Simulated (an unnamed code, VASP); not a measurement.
**Two plane-wave programs on Sb2S3**

Contents of INCAR:

```
SYSTEM = Sb2S3
PREC     = Accurate       ! precision mode
ENCUT    = 520            ! plane-wave cutoff, eV
EDIFF    = 1E-7           ! SCF threshold, eV
ISMEAR   = 0              ! smearing method
SIGMA    = 0.1            ! smearing width, eV
LREAL    = Auto         
LASPH    = .True.         ! aspherical terms in the spheres
NELM     = 100            ! most SCF steps
ALGO     = Fast           ! electronic algorithm
ISIF     = 2              ! what is computed and relaxed
LWAVE    = .False.        ! write WAVECAR
LCHARG   = .False.        ! write CHGCAR
GGA      = PE             ! functional
NBANDS   = 72             ! bands
```

File KPOINTS:

```
regular mesh
0
Gamma
  2 4 2
  0 0 0
```

Contents of POSCAR:

```
Sb2S3
1.0
   11.8001184500      0.0000000000      0.0000000000
    0.0000000000      3.8447330000      0.0000000000
    0.0000000000      0.0000000000     11.3671407700
Sb S
8 12
Direct
    0.8573504100      0.7500000000      0.4655836200
    0.1426496100      0.2500000000      0.5344163800
    0.6426495900      0.2500000000      0.9655836200
    0.3573504100      0.7500000000      0.0344163800
    0.9669436200      0.2500000000      0.1730826600
    0.0330564000      0.7500000000      0.8269173500
    0.5330563800      0.7500000000      0.6730826500
    0.4669435900      0.2500000000      0.3269173200
    0.8759271500      0.7500000000      0.0614694900
    0.1240728400      0.2500000000      0.9385305000
    0.6240728500      0.2500000000      0.5614695000
    0.3759271500      0.7500000000      0.4385305000
    0.0485414500      0.7500000000      0.3792320500
    0.9514585700      0.2500000000      0.6207679500
    0.4514585400      0.2500000000      0.8792320500
    0.5485414300      0.7500000000      0.1207679600
    0.3002492800      0.2500000000      0.1885476100
    0.6997507200      0.7500000000      0.8114523900
    0.1997507400      0.7500000000      0.6885476100
    0.8002492800      0.2500000000      0.3114523900
```

Input for the unnamed code:

```yaml
crystal:
  lattice:
    - [11.800118, 0.0, 0.0]
    - [0.0, 3.844733, 0.0]
    - [0.0, 0.0, 11.367141]
  atoms:
    - { symbol: Sb, position: [0.85735, 0.75, 0.465584] }
    - { symbol: Sb, position: [0.14265, 0.25, 0.534416] }
    - { symbol: Sb, position: [0.64265, 0.25, 0.965584] }
    - { symbol: Sb, position: [0.35735, 0.75, 0.034416] }
    - { symbol: Sb, position: [0.966944, 0.25, 0.173083] }
    - { symbol: Sb, position: [0.033056, 0.75, 0.826917] }
    - { symbol: Sb, position: [0.533056, 0.75, 0.673083] }
    - { symbol: Sb, position: [0.466944, 0.25, 0.326917] }
    - { symbol: S, position: [0.875927, 0.75, 0.061469] }
    - { symbol: S, position: [0.124073, 0.25, 0.938531] }
    - { symbol: S, position: [0.624073, 0.25, 0.561469] }
    - { symbol: S, position: [0.375927, 0.75, 0.438531] }
    - { symbol: S, position: [0.048541, 0.75, 0.379232] }
    - { symbol: S, position: [0.951459, 0.25, 0.620768] }
    - { symbol: S, position: [0.451459, 0.25, 0.879232] }
    - { symbol: S, position: [0.548541, 0.75, 0.120768] }
    - { symbol: S, position: [0.300249, 0.25, 0.188548] }
    - { symbol: S, position: [0.699751, 0.75, 0.811452] }
    - { symbol: S, position: [0.199751, 0.75, 0.688548] }
    - { symbol: S, position: [0.800249, 0.25, 0.311452] }
basis:
  ecutwfc: 420
kpoints:
  mp_grid: { grid: [2, 4, 2] }
hamiltonian:
  xc: pbe
scf:
  occupations: { method: gaussian, width: 0.1 }
output:
  forces: true
  stress: true
  eigenvalues: true
```

The cell is a database's computed one.

Alike in both runs: task single point; functional PBE; k mesh 2 × 4 × 2; occupations gaussian, width 0.1 eV; no spin polarisation.

|  | VASP | unnamed code |
| --- | --- | --- |
| version | VASP 6.6.1 | unnamed code |
| potentials or method | VASP PAW PBE potentials, release 64 (Sb, S) | scalar-relativistic, plane waves, PAW |
| plane-wave cutoff (eV) | 520 | 420 |
| valence electrons in the cell | 112 | 192 |

|  | VASP | unnamed code | unnamed code less VASP |
| --- | --- | --- | --- |
| gap on the k mesh at the Fermi level (eV) | 1.33 | 1.36 | +0.025 |
| least direct gap on the mesh (eV) | 1.38 | 1.41 | +0.021 |
| pressure (GPa) | 1.2 | 1.3 | +0.08 |
| largest component of the traceless stress (GPa) | 0.35 | 0.35 | +0.001 |
| rms of the force components (eV/Å) | 0.124 | 0.118 | -0.0059 |

Atom by atom the forces differ by 0.009 eV/Å (rms over components). The functional is the same, so the differences come from potentials, cutoffs and numerics. The two sets of potentials don't hold the same shells in valence.

Caveats: spin-orbit coupling is left out, which moves the levels of the heavy elements. A k mesh can miss the band edges.
